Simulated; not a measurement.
TiPd:

```
Pd Ti
1.0
     3.18000    0.00000    0.00000
     0.00000    3.18000    0.00000
     0.00000    0.00000    3.18000
Pd Ti
1 1
Direct
  0.00000 0.00000 0.00000
  0.50000 0.50000 0.50000
```

```yaml
Program: an electronic-structure code
Task: relaxation of cell and atoms
Functional: LDA
Potentials_or_basis: all-electron LAPW, scalar-relativistic
Basis_error_allowed: 0.001 eV/atom
k_mesh: 8 × 8 × 8
Occupations: fermi-dirac, width 0.05 eV
Spin: no spin polarisation
```

At the start: volume 16.08 Å³/atom.

Problem. Where does the relaxation end?

Solution. Over 5 steps the energy falls by 44.0 meV/atom and the volume is 14.94 Å³/atom (-7.1 %); space group Pm-3m (No. 221, to 0.05 Å).

Step by step:
```csv
step,energy change (eV),largest force (eV/Å),volume (Å³)
1,0.0000,0.0000,32.16
2,-0.0864,0.0000,30.16
3,-0.0879,0.0000,29.83
4,-0.0879,0.0000,29.87
5,-0.0880,0.0000,29.87
```

Final structure:
```yaml
crystal:
  lattice:
    - [3.10274, 0.00000, 0.00000]
    - [0.00000, 3.10274, 0.00000]
    - [0.00000, 0.00000, 3.10274]
  atoms:
    - { symbol: Pd, position: [0.00000, 0.00000, 0.00000] }
    - { symbol: Ti, position: [0.50000, 0.50000, 0.50000] }
```

Timing: the LDA cell relaxation behind this (2 atoms in its input) took 20 s on one thread of Intel Xeon 6975P-C (Granite Rapids), with a peak memory of 0.36 GiB. The command was `dft run input.yaml --threads 1 --pin off --max-ram 3072MiB --backend cpu --events-out ev --progress --plain --runs-dir out`. The host was shared, and the program was a development build.
